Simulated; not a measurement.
Input and command of a calculation (plane waves; scalar-relativistic PAW potentials unless the input names others):

```yaml
crystal:
  lattice:
    - [2.9979814316, 0.0, 0.0]
    - [0.0, 2.9979814316, 0.0]
    - [0.0, 0.0, 2.9979814316]
  atoms:
    - { symbol: Al, position: [0.0, 0.0, 0.0] }
    - { symbol: Ru, position: [0.5, 0.5, 0.5] }
basis:
  ecutwfc: "40.4 Ry"
kpoints:
  mp_grid: { grid: [14, 14, 14] }
hamiltonian:
  xc: pbesol
  hubbard: { sites: [{ species: Ru, l: d, u_eff: 3.0 }], double_counting: fll }
  pseudopotentials: { kind: paw, source: jth }
scf:
  occupations: { method: fermi_dirac, width: 0.15 }
output:
  forces: true
  eigenvalues: true
  stress: true
```

```bash
dft run input.yaml --threads 1 --pin off --max-ram 3072MiB --backend cpu --events-out ev --progress --plain --runs-dir out
```

Abridged log:
```
Error: inconsistent input (hamiltonian.pseudopotentials.source, hamiltonian.xc, hamiltonian.pseudopotentials.xc_functional): this build's library has no table of `source: jth` for `kind: paw` and the PBEsol files: it has one for `kind: paw` and the PBE files, or for `kind: paw` and the LDA files. Leave `source` out
```

Apart from outputs and empty bands, the input differs from a reference run on usual settings in hamiltonian.hubbard: not typed → {"sites": [{"species": "Ru", "l": "d", "u_eff": 3.0}], "double_counting": "fll"}; hamiltonian.pseudopotentials: not typed → {"kind": "paw", "source": "jth"}; basis.ecutwfc: 420 → "40.4 Ry". The reference, at the same geometry (not necessarily relaxed), gave pressure -4.12 GPa, largest force 0.000 eV/Å, no gap on the mesh. The program refused this input.